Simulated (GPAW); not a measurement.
The system is AlRh.

```xyz
2
Lattice="2.9773 0.0000 0.0000 0.0000 2.9773 0.0000 0.0000 0.0000 2.9773" Properties=species:S:1:pos:R:3 pbc="T T T"
Rh    1.4887    1.4887    1.4887
Al    0.0000    0.0000    0.0000
```

The cell comes from a database or a generator and needn't be the stable form of this composition.

| Item | Value |
| --- | --- |
| Program | GPAW 26.7.0 |
| Task | relaxation of cell and atoms |
| Functional | LDA |
| Potentials or basis | the program's PAW data sets (release 1.2.1) made for this functional |
| Cutoff | 600 eV |
| Basis | pw |
| k mesh | 9 × 9 × 9 |
| Occupations | fermi-dirac, width 0.05 eV |
| Spin | no spin polarisation |

At the start: pressure -4.5 GPa; volume 13.20 Å³/atom.

Where does the relaxation end?

Over 3 steps the energy falls by 3.9 meV/atom and the volume is 12.92 Å³/atom (-2.1 %); space group Pm-3m (No. 221, to 0.05 Å).

The path:
```csv
step,energy change (eV),largest force (eV/Å),pressure (GPa),volume (Å³)
1,0.0000,0.0000,-4.46,26.39
2,-0.0047,0.0000,-2.85,26.19
3,-0.0078,0.0000,0.08,25.83
```

Final structure:
```
Rh Al
1.0
     2.95610    0.00000    0.00000
     0.00000    2.95610    0.00000
     0.00000    0.00000    2.95610
Rh Al
1 1
Direct
  0.50000 0.50000 0.50000
  0.00000 0.00000 0.00000
```

Caveat: the real-space grid changes only in steps as the cell moves.

Time and hardware: the LDA cell relaxation behind this (2 atoms in its input) took 26 s on one thread of Arm Neoverse V2. The host was shared with other jobs, which can slow a run.
